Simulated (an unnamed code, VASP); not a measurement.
## One calculation of FeNi (Tetrataenite), two programs

```
Ni Fe
1.0
     2.54978    0.00000    0.00000
     0.00000    2.54978    0.00000
     0.00000    0.00000    3.60572
Ni Fe
1 1
Direct
  0.50000 0.50000 0.50000
  0.00000 0.00000 0.00000
```

Change from the starting cell: volume scaled by 1.02.

Alike in both runs: task single point; functional PBE; k mesh 10 × 10 × 8; occupations fermi-dirac, width 0.05 eV; collinear spin, ferromagnetic start.

|  | VASP | unnamed code |
| --- | --- | --- |
| version | VASP 6.6.1 | unnamed code |
| potentials or method | VASP PAW PBE potentials, release 64 (Ni, Fe) | unnamed-code PAW |
| plane-wave cutoff (eV) | 520 | 420 |
| valence electrons in the cell | 18 | 34 |

|  | VASP | unnamed code | unnamed code less VASP |
| --- | --- | --- | --- |
| gap on the k mesh at the Fermi level (eV) | none | none | - |
| pressure (GPa) | -5.9 | -5.8 | +0.04 |
| largest component of the traceless stress (GPa) | 0.01 | 0.08 | +0.064 |
| net moment per atom (μB) | 1.67 | 1.67 | +0.005 |
| size of the moment on the site where the two differ most (μB) | 0.64 | 0.70 | +0.060 |

Site moments also hang on the region over which each program counts them. A gap of «none» marks a metal or a gap that the smearing closes. The two sets of potentials don't hold the same shells in valence.

Cost of the runs:

- unnamed code: 3.6 s of wall time on 2 threads of an Intel Xeon 6975P-C (Granite Rapids), started by `dft run input.yaml --threads 2 --pin off --max-ram 5120MiB --backend cpu --events-out ev --progress --plain --runs-dir out`.

Each time is that of a single run on a shared host, so it is rough. A time includes anything else that the run computed. The unnamed code was a development build.
